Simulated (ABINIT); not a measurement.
The system is NbC (Niobocarbide).

```
CELL_PARAMETERS angstrom
0.00000 2.23455 2.23455
2.23455 0.00000 2.23455
2.23455 2.23455 0.00000
ATOMIC_POSITIONS crystal
Nb 0.00000 0.00000 0.00000
C 0.50000 0.50000 0.50000
```

Base run:

- Program: ABINIT 10.8.3 (patched build)
- Functional: LDA
- Potentials or basis: PseudoDojo NC SR LDA v0.4.1 standard
- Cutoff: 1116 eV
- k mesh: 10 × 10 × 10
- Occupations: fermi-dirac, width 0.05 eV
- Spin: no spin polarisation

Its results: band gap on the k mesh none (metal or under the smearing width); pressure -8.7 GPa.

**Question.** After a change of settings the same cell gave: band gap on the k mesh none (metal or under the smearing width); pressure -9.9 GPa. Which change was it?
A. functional from LDA to r2SCAN; potentials or basis from PseudoDojo NC SR LDA v0.4.1 standard to JTH PAW LDA v2.0; cutoff from 1116 eV to 653 eV
B. potentials or basis from PseudoDojo NC SR LDA v0.4.1 standard to JTH PAW LDA v2.0; cutoff from 1116 eV to 544 eV; k mesh from 10 × 10 × 10 to 6 × 6 × 6
C. functional from LDA to RPBE; potentials or basis from PseudoDojo NC SR LDA v0.4.1 standard to JTH PAW PBE v2.0; cutoff from 1116 eV to 544 eV
D. functional from LDA to HCTH407; potentials or basis from PseudoDojo NC SR LDA v0.4.1 standard to JTH PAW PBE v2.0; cutoff from 1116 eV to 544 eV

**Answer.** B.

Caveats: some runs use coarse meshes.

Runs at the PBE level aren't shown here.

Timing: 9 timed runs behind this (inputs of 2 atoms) took 5.6 s to 3.5 min of wall time each (median 48 s), on one thread of Arm Neoverse V1. Among them: LDA single point, 5.6 s; HCTH407 band structure, 37 s; RPBE band structure, 42 s; LDA band structure, 1.8 min; r2SCAN band structure (2 runs), 2.7 to 3.5 min each. Launch command: `abinit run.abi > log 2>&1`. Each time covers all that its run computed. The hosts were shared, so the times are rough.
